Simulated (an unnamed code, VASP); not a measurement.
# BeH2O2 in VASP and in the unnamed code

```
CELL_PARAMETERS angstrom
4.83632 0.00000 0.00000
0.00000 4.84435 0.00000
0.00000 0.00000 5.79268
ATOMIC_POSITIONS crystal
Be 0.57945 0.17076 0.87493
Be 0.07945 0.32924 0.12507
Be 0.92055 0.82924 0.37493
Be 0.42055 0.67076 0.62507
H 0.50190 0.42377 0.19442
H 0.00190 0.07623 0.80558
H 0.99810 0.57623 0.69442
H 0.49810 0.92377 0.30558
H 0.67363 0.74911 0.94468
H 0.17363 0.75089 0.05532
H 0.82637 0.25089 0.44468
H 0.32637 0.24911 0.55532
O 0.41494 0.27439 0.10663
O 0.91494 0.22561 0.89337
O 0.08506 0.72561 0.60663
O 0.58506 0.77439 0.39337
O 0.52433 0.83576 0.85637
O 0.02433 0.66424 0.14363
O 0.97567 0.16424 0.35637
O 0.47567 0.33576 0.64363
```

Alike in both runs: functional PBE; k mesh 4 × 4 × 4; occupations fermi-dirac, width 0.02 eV; no spin polarisation.

The unnamed code relaxed the structure, and its values are those at the end. VASP's run is a single point on that final structure, the one shown.

```csv
,VASP,unnamed code
version,VASP 6.6.1,unnamed code
potentials or method,"VASP PAW PBE potentials, release 64 (Be, H, O)","plane-wave PAW, scalar-relativistic"
plane-wave cutoff (eV),520,420
valence electrons in the cell,64,64
```

The unnamed code gave:

* gap on the k mesh at the Fermi level (eV): 5.47
* pressure (GPa): 1.6
* rms of the force components (eV/Å): 0.002

Task: Which values does VASP return?

Result: gap on the k mesh at the Fermi level (eV): 5.46; pressure (GPa): 1.8; rms of the force components (eV/Å): 0.046.

With one functional, cell and mesh, what is left measures potentials, basis and numerics. The unnamed code warned: «stress_scf_threshold_loose».

Run times:

|  | VASP | unnamed code |
| --- | --- | --- |
| wall time | not given | 65 s |
| run on | 1 core | 1 thread |
| processor | AMD EPYC 7571 | Arm Neoverse V2 |
| launch command | `mpirun -np 1 vasp_std > vasp.out` | `dft run input.yaml --threads 1 --pin off --max-ram 2560MiB --backend cpu --events-out ev --progress --plain --runs-dir out` |

Each run was timed once on a shared host, so it is rough. The unnamed code's time covers its whole relaxation, of 5 steps. The unnamed code was a development build.
